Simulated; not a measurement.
Input and output of a relaxation of cell and atoms on a 12-atom cell of MgF₂ (Pa-3) from a materials database (a PAW code, PBE). The input holds the cell as the database lists it.

Input file:
```yaml
crystal:
  lattice:
    - [5.012339, 0.0, 0.0]
    - [0.0, 5.012339, 0.0]
    - [0.0, 0.0, 5.012339]
  atoms:
    - { symbol: Mg, position: [0.0, 0.5, 0.5] }
    - { symbol: Mg, position: [0.5, 0.5, 0.0] }
    - { symbol: Mg, position: [0.5, 0.0, 0.5] }
    - { symbol: Mg, position: [0.0, 0.0, 0.0] }
    - { symbol: F, position: [0.339927, 0.160073, 0.839927] }
    - { symbol: F, position: [0.160073, 0.839927, 0.339927] }
    - { symbol: F, position: [0.839927, 0.339927, 0.160073] }
    - { symbol: F, position: [0.660073, 0.660073, 0.660073] }
    - { symbol: F, position: [0.339927, 0.339927, 0.339927] }
    - { symbol: F, position: [0.160073, 0.660073, 0.839927] }
    - { symbol: F, position: [0.839927, 0.160073, 0.660073] }
    - { symbol: F, position: [0.660073, 0.839927, 0.160073] }
kpoints:
  mp_grid: { grid: [6, 6, 6] }
hamiltonian:
  xc: pbe
scf:
  occupations: { method: fermi_dirac, width: 0.02 }
relax:
  f_tol: 0.005
  cell: {}
output:
  write_density: true
  write_potential: true
  elf: true
  volumetric_format: npy
```

Wall time 17 s on 1 × NVIDIA H100 80GB HBM3 with 2 threads of AMD EPYC 7R13 Processor (Zen 3), with other jobs on the host, load about 0.9 per core; peak host memory 1.3 GiB.

Abridged output:
```
Functional definition: PBE
Crystal: 12 atoms, lattice volume = 125.928 Å³
Basis set: ecut = 420 eV, 2517 PW (Γ)
Bands: 60, of which v1, the nominal top of the filled ones, is band 48 counted from 1 (47 counted from 0)
Symmetry: 24 space group operations
Space group: Pa-3 (ITA 205)
k-points: 24 of 216
relax step 1: F+E_penalty+E_count = -14181.41561809 eV  max|allowed force component| = 1.931e-5 eV/Å  Δτ_max = 0.0000 Å  P = +0.186 GPa  Ω = 125.928 Å³
relax step 2: F+E_penalty+E_count = -14181.41529387 eV  max|allowed force component| = 1.500e-5 eV/Å  Δτ_max = 0.0002 Å  P = +0.105 GPa  Ω = 126.018 Å³
relax step 3: F+E_penalty+E_count = -14181.41480214 eV  max|allowed force component| = 2.308e-5 eV/Å  Δτ_max = 0.0003 Å  P = +0.001 GPa  Ω = 126.137 Å³
relax step 4: F+E_penalty+E_count = -14181.41567357 eV  max|allowed force component| = 1.355e-5 eV/Å  Δτ_max = 0.0000 Å  P = +0.017 GPa  Ω = 126.137 Å³  (SCF on a basis re-selected at this cell)
Free energy (F): -14181.415674 eV
Fermi energy:    6.432245 eV
--- Stress (GPa, compression-positive) ---
        0.017029       0.000000       0.000000
        0.000000       0.017029       0.000000
        0.000000       0.000000       0.017029
  P = ⅓ Tr σ = 0.0170 GPa (0.170 kbar)
--- Relaxed structure (3 steps of the walk, 3 accepted, 1 SCFs on fresh bases) ---
  F+E_penalty+E_count = -14181.41567357 eV   max|allowed force component| = 1.355e-5 eV/Å
  cell:  # Å, volume = 126.1369 Å³
    - [5.015113, 0.000000, 0.000000]
    - [0.000000, 5.015113, 0.000000]
    - [0.000000, 0.000000, 5.015113]
  atoms:
    - { symbol: Mg, position: [0.000000, 0.500000, 0.500000] }
    - { symbol: Mg, position: [0.500000, 0.500000, 0.000000] }
    - { symbol: Mg, position: [0.500000, 0.000000, 0.500000] }
    - { symbol: Mg, position: [0.000000, 0.000000, 0.000000] }
    - { symbol: F, position: [0.339872, 0.160128, 0.839872] }
    - { symbol: F, position: [0.160128, 0.839872, 0.339872] }
    - { symbol: F, position: [0.839872, 0.339872, 0.160128] }
    - { symbol: F, position: [0.660128, 0.660128, 0.660128] }
    - { symbol: F, position: [0.339872, 0.339872, 0.339872] }
    - { symbol: F, position: [0.160128, 0.660128, 0.839872] }
    - { symbol: F, position: [0.839872, 0.160128, 0.660128] }
    - { symbol: F, position: [0.660128, 0.839872, 0.160128] }
```

Planar averages along the third cell vector, from rho_z.tsv and v_z.tsv (valence density with its augmentation; electrostatic potential energy of an electron, of which only differences have a meaning):

| z (Å) | ρ (e/Å³) | v_es (eV) |
| --- | --- | --- |
| 0.00 | 1.162 | 0.34 |
| 0.28 | 0.794 | 0.79 |
| 0.70 | 0.746 | 2.83 |
| 0.98 | 0.723 | 4.34 |
| 1.25 | 0.563 | 4.76 |
| 1.67 | 0.784 | 3.56 |
| 1.95 | 0.649 | 2.10 |
| 2.23 | 0.794 | 0.79 |
| 2.65 | 1.042 | 0.50 |
| 2.93 | 0.633 | 1.36 |
| 3.20 | 0.746 | 2.83 |
| 3.62 | 0.616 | 4.75 |
| 3.90 | 0.616 | 4.75 |
| 4.18 | 0.784 | 3.56 |
| 4.60 | 0.633 | 1.36 |
| 4.88 | 1.042 | 0.50 |

The walk took 3 steps, besides SCFs solved again on a fresh basis, and changed the volume by +0.2 %. The last SCF, on a fresh basis, lies 0.0 meV an atom below the first. Final cell: the symmetry is Pa-3 (No. 205, cubic); a = 5.015 Å in the conventional setting, 10.51 Å³ an atom. Mg has 6 F at 2.05 Å; F has 3 Mg at 2.05 Å.

Spin-unpolarised throughout; all numbers are computed.
